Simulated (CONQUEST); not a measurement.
Runs of CONQUEST 1.3 on KI. It takes space group Fm-3m (No. 225, cubic). Conventional cell: a = 7.066 Å, b = 7.066 Å, c = 7.066 Å, α = 90.00°, β = 90.00°, γ = 90.00°. I (site symmetry m-3m) is surrounded by 6 K at 3.53 Å. K (site symmetry m-3m) is surrounded by 6 I at 3.53 Å. 

```csv
task,level,potentials or basis,spin,cell,k mesh,smearing,SCF tolerance,max steps of the ions,cell optimisation,ensemble,temperature,other keys,mesh quality,gap on the mesh (eV),pressure (GPa),moment (μB)
single point,PBE+D2,"PseudoDojo NC PBE, SZP, grid cutoff 120 Ha",off,as given,5 × 5 × 3,fermi-dirac 0.003 eV,1e-06,-,-,-,-,General.NeutralAtom = F,not flagged,(a),-0.2,-
relaxation of cell and atoms,BLYP,"PseudoDojo NC PBE, DZ, grid cutoff 80 Ha","collinear, antiferromagnetic start",relaxed,"3 × 3 × 2, shifted",fermi-dirac 0.027 eV,1e-06,25,edges and atoms together,-,-,General.NeutralAtomProjector = T; Diag.GammaCentred = F; …,coarse,-,0.0,0.00
single point,AM05,"PseudoDojo NC PBEsol, SZ, grid cutoff 100 Ha",off,as given,4 × 4 × 3,fermi-dirac 0.05 eV,1e-06,-,-,-,-,-,not flagged,(b),0.5,-
single point,LDA,"PseudoDojo NC LDA, SZ, grid cutoff 120 Ha","collinear, random start","atoms moved at random, drawn with an rms of 0.05 Å",6 × 6 × 4,fermi-dirac 0.2 eV,1e-06,-,-,-,-,AtomMove.CalcStress = F; SC.MaxPulay = 8,not flagged,3.27,-,0.00
single point,LDA-GTH,"PseudoDojo NC LDA, DZP, grid cutoff 120 Ha",off,as given,5 × 5 × 3,fermi-dirac 0.1 eV,1e-06,-,-,-,-,-,not flagged,3.71,-1.4,-
```

Q: Estimate the missing entries.

A: (a) 4.23; (b) 3.76.

Caveats: some runs use coarse meshes; the basis of atomic orbitals isn't converged, which shifts pressures, moduli and gaps; the atomic basis is small (some runs); spin-orbit coupling is left out, which moves the levels of the heavy elements (some runs); an odd mesh through Γ misses points on the zone boundary, where band edges often lie (some runs); the run breaks the cell's symmetry a little (some runs); the potentials were made for another functional, which shifts forces and pressure (some runs); only the three edges of the box relax, its angles stay right (some runs).

A k mesh can miss the band edges, and the runs leave out spin-orbit coupling on I.

Wall times: AM05 single point, 26 s; LDA single point, 46 s; BLYP cell relaxation, 63 s; PBE+D2 single point, 85 s; LDA-GTH single point, 99 s. They ran on one thread of Intel Xeon 6975P-C (Granite Rapids) or Intel Xeon Platinum 8259CL (Skylake/Cascade Lake). Launch command: `Conquest`. The times give a sense of scale, and aren't a controlled comparison. The hosts were shared, so the times are rough.
